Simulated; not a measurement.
Space group Pm-3m (No. 221). a = 3.077 Å, b = 3.077 Å, c = 3.077 Å, α = 90.00°, β = 90.00°, γ = 90.00°
```csv
atom,site,symmetry,x,y,z
Al,1a,m-3m,0.0000,0.0000,0.0000
Pd,1b,m-3m,0.5000,0.5000,0.5000
```

Equation of state of this AlPd structure (not necessarily the ground state), with shape and atoms relaxed at each volume where symmetry leaves them free. It has no gap at any of these volumes. Computed with an electronic-structure code, DFT PBE, scalar-relativistic, plane waves, PAW.

Cutoff 420 eV; k points 14×14×14 on the computed 2-atom cell (Γ-centred); Gaussian smearing, width 0.10 eV; no spin polarisation.

```json
{"V (Å³/atom)": "12.813", "E − E(largest V) (meV/atom)": "69.39", "P (GPa)": "26.55"}
{"V (Å³/atom)": "13.250", "E − E(largest V) (meV/atom)": "8.85", "P (GPa)": "18.11"}
{"V (Å³/atom)": "13.687", "E − E(largest V) (meV/atom)": "-30.56", "P (GPa)": "11.00"}
{"V (Å³/atom)": "14.123", "E − E(largest V) (meV/atom)": "-52.17", "P (GPa)": "5.01"}
{"V (Å³/atom)": "14.560", "E − E(largest V) (meV/atom)": "-58.77", "P (GPa)": "-0.04"}
{"V (Å³/atom)": "14.997", "E − E(largest V) (meV/atom)": "-52.70", "P (GPa)": "-4.29"}
{"V (Å³/atom)": "15.434", "E − E(largest V) (meV/atom)": "-35.97", "P (GPa)": "-7.87"}
{"V (Å³/atom)": "16.016", "E − E(largest V) (meV/atom)": "0.00", "P (GPa)": "-11.75"}
```

**Question.** Fit a third-order Birch–Murnaghan equation to E(V).

**Answer.** V0 = 14.56 Å³/atom, B0 = 154 GPa, B0' = 4.7.

Wall times with 2 atoms in the input, where recorded: PBE single point (7 runs), 1.7 to 2.9 s each; PBE cell relaxation, 10 s. They ran on one thread of Arm Neoverse V2. Launch command: `dft run input.yaml --threads 1 --pin off --max-ram 2560MiB --backend cpu --events-out ev --progress --plain --runs-dir out`. This isn't a like-for-like benchmark. The hosts were shared, so the times are rough. The program was a development build.
